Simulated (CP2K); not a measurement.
The system is TiNi.

```
Ni Ti
1.0
     2.98807    0.00000    0.00000
     0.00000    2.98807    0.00000
     0.00000    0.00000    2.98807
Ni Ti
1 1
Direct
  0.00000 0.00000 0.00000
  0.50000 0.50000 0.50000
```

The cell comes from a database or a generator and needn't be the stable form of this composition.

```yaml
Program: CP2K 2026.2
Task: single point
Functional: PBEsol
Potentials_or_basis: GTH_POTENTIALS Ni GTH-PBE-q18, Ti GTH-PBE-q12; TZVP-MOLOPT-SR-GTH basis
Density_cutoff: 8163 eV
k_mesh: 9 × 9 × 9
Occupations: fermi-dirac, width 0.05 eV
Spin: collinear spin, ferromagnetic start
Starting_moments: "[1.0, 1.0] μB"
```

On this cell: pressure -2.7 GPa; largest force zero by symmetry; net moment 0.00 μB per cell.

The same run follows on a disturbed copy (atoms moved at random, drawn with an rms of 0.05 Å):

```
Ni Ti
1.0
     2.98807    0.00000    0.00000
     0.00000    2.98807    0.00000
     0.00000    0.00000    2.98807
Ni Ti
1 1
Direct
  0.98114 0.00126 0.98664
  0.50187 0.49515 0.50955
```

Task: What changes?

Result: The energy moves by +9.6 meV/atom; pressure -2.3 GPa; largest force 0.394 eV/Å; net moment 0.00 μB per cell.

Forces in eV/Å, atoms in the order of the input:
```
Ni   0.251 -0.082  0.277
Ti  -0.260  0.076 -0.287
```

Stress tensor (GPa, compression positive):
```
-2.30 -0.03  0.12
-0.03 -2.12 -0.03
 0.12 -0.03 -2.44
```

Caveats: the potentials were made for another functional, which shifts forces and pressure; the basis of atomic orbitals isn't converged, which shifts pressures, moduli and gaps.

Time and hardware: of two timed runs behind this (PBEsol single point; inputs of 2 atoms), the shorter took 4 min of wall time and the longer 7.2 min, on one thread of Arm Neoverse V1. Launch command: `OMP_NUM_THREADS=1 cp2k.psmp -i tini_scf.inp -o tini_scf.out`. The hosts were shared with other jobs, which can slow a run.
